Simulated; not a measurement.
How much does the functional matter for the cell of BaZnBO$_{3}$F?

The starting cell is an entry of the Crystallography Open Database (2010):

```
CELL_PARAMETERS angstrom
5.06579 0.00000 0.00000
-2.53289 4.38710 0.00000
0.00000 0.00000 4.27999
ATOMIC_POSITIONS crystal
Ba 0.00000 0.00000 0.00000
Zn 0.33333 0.66667 0.50000
B 0.66667 0.33333 0.50000
O 0.38620 0.31300 0.50000
O 0.92680 0.61380 0.50000
O 0.68700 0.07320 0.50000
F 0.33333 0.66667 0.00000
```

Atoms and cell were relaxed at zero pressure with plane-wave PAW DFT (one set of PAW datasets, made under PBE, for all functionals; 420 eV; 6×6×6 Γ-centred mesh, fermi-dirac occupations of width 0.020 eV; no spin polarisation, no spin-orbit coupling, no dispersion correction), keeping the symmetry (P-6, No. 174).

Question: Which functional gives the smallest cell, and how wide is the spread?

Answer: The relaxed conventional cells:

```
functional  a (Å)  c (Å)  volume (Å³/atom)  formation energy (eV/atom)
       LDA  4.980  4.206             12.90                      -2.846
    PBEsol  5.039  4.274             13.43                      -2.616
       PBE  5.107  4.357             14.06                      -2.569
 the entry  5.066  4.280             13.59                           –
```

LDA gives the smallest volume and PBE the largest, 9.0 % more, the usual order, since LDA overbinds and PBE's gradient terms loosen the lattice. Against the entry's volume: LDA -5.0 %, PBEsol -1.2 %, PBE +3.5 %; PBEsol comes nearest. The formation energies span 0.28 eV an atom, lowest under LDA.

Caveats: each relaxation keeps the start's symmetry, so a distorted cell may lie lower; computed cells are at 0 K with fixed nuclei, while the entry holds thermal expansion, often some tenths of a per cent in volume and more in soft crystals; formation energies are at zero smearing against the elements' usual phases under the same functional, gases as free molecules, uncorrected.

Timing: 4 timed runs behind this (inputs of 7 atoms) needed 27 to 38 s of wall time each, on 2 threads of Intel Xeon Platinum 8488C (Sapphire Rapids). Launch command: `dft run input.yaml --threads 2 --pin off --max-ram 5632MiB --backend cpu --events-out ev --progress --plain --runs-dir out`. The hosts were shared, so the times are rough. The program was a development build.
